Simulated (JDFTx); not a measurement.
# Sn: equation of state with PBEsol

Crystal: Sn.

```
Sn
1.0
    -1.72654    1.77555    2.33834
     1.72654   -1.77555    2.33834
     1.72654    1.77555   -2.33834
Sn
1
Cartesian
  0.0000 0.0000 0.0000
```

This isn't the form of Sn at room conditions, which is tetragonal (white tin).

```json
{
 "Program": "JDFTx 1.7.0 (patched build)",
 "Task": "equation of state",
 "Functional": "PBEsol",
 "Potentials or basis": "PseudoDojo-SR-PBEsol-0.4.1-standard with smoothed tails",
 "Cutoff": "980 eV",
 "Density cutoff": "3918 eV",
 "k mesh": "11 × 11 × 11",
 "Occupations": "fermi-dirac, width 0.05 eV",
 "Spin": "no spin polarisation",
 "Local potential set to -Z/r beyond": "6 bohr",
 "Bands": "13",
 "Density cutoff over wavefunction cutoff": "4",
 "Max SCF steps": "100",
 "SCF threshold on the energy": "1e-09 Ha",
 "Solver of the electrons": "scf"
}
```

- Equilibrium volume: 26.61 Å³/atom (rough: see the caveat)
- Bulk modulus at fixed shape and positions: 57 GPa (rough)

Energy against volume, from the lowest point:
```csv
volume (Å³/atom),energy (meV/atom)
26.953,0.00
27.526,4.44
28.100,12.48
28.673,23.71
29.247,37.72
29.820,54.22
30.394,72.90
```

Caveat: the minimum lies near or beyond the end of the volumes run; the cell was scaled at fixed shape and fractional positions, which overstates the stiffness of a crystal with free parameters, most of all of layers and chains.
